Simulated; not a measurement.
## TiSb$_{2}$: a prediction, then the measurements

All numbers below come from an electronic-structure code, DFT PBE, scalar-relativistic, plane waves, PAW.

Plane waves to 420 eV, a k mesh through Γ of 8×8×8 on the computed 6-atom cell and Gaussian smearing (0.10 eV); no spin polarisation.

Relaxed structure, symmetry kept:

Space group I4/mcm (No. 140). a = 6.725 Å, b = 6.725 Å, c = 5.809 Å, α = 90.00°, β = 90.00°, γ = 90.00°
```
atom site symmetry x y z
  Ti    4a       422  0.0000  0.0000  0.2500
  Sb    8h m.2m  0.1526  0.6526  0.0000
```

```
Space group                                                       : I4/mcm (No. 140)
Volume per atom                                                   : 21.89 Å³
Formation energy from the elements' standard states (uncorrected) : -0.393 eV/atom
Kohn–Sham band gap                                                : none (metal)
Density of states at the Fermi level                              : 1.15 states/eV per cell
Löwdin character within 0.5 eV of the Fermi level                 : Ti 3d 61 %, Sb 5p 31 %
Bulk modulus                                                      : 88 GPa
Its pressure derivative                                           : 4.5
Bader charges (e)                                                 : Ti (2 in the cell) 1.02, Sb (4 in the cell) -0.51
```

Spin-orbit coupling is left out, which matters for the bands of heavy elements.

**Experimental background.**

From “The de Hass-van Alphen quantum oscillations in a three-dimensional Dirac semimetal TiSb2”, 2020, arxiv:2001.07165, for a bulk crystal of TiSb2 at 298 K: lattice constant a 6.649 Å; lattice constant c 5.7976 Å.

“Weyl Semimetallic Phase in High Pressure CrSb2 and Structural Compression Studies of its High Pressure Polymorphs”, 2024, arxiv:2407.17136 quotes, for a bulk crystal of TiSb2: bulk modulus 91 GPa.

A measured lattice constant a of TiSb2 is 6.649 Å (298 K; the paper above); the calculated 6.725 Å misses it by +1.1 %. Against the measured lattice constant c of TiSb2, 5.7976 Å (298 K; the paper above), the calculated 5.809 Å is off by +0.2 %. The calculation is for 0 K without zero-point motion. Against the measured bulk modulus of TiSb2, 91 GPa (quoted in the paper above), the calculated 88 GPa is off by -3.5 %.

Cost: 9 runs of about 12 core-minutes in all, on Arm Neoverse V2 (shared hosts).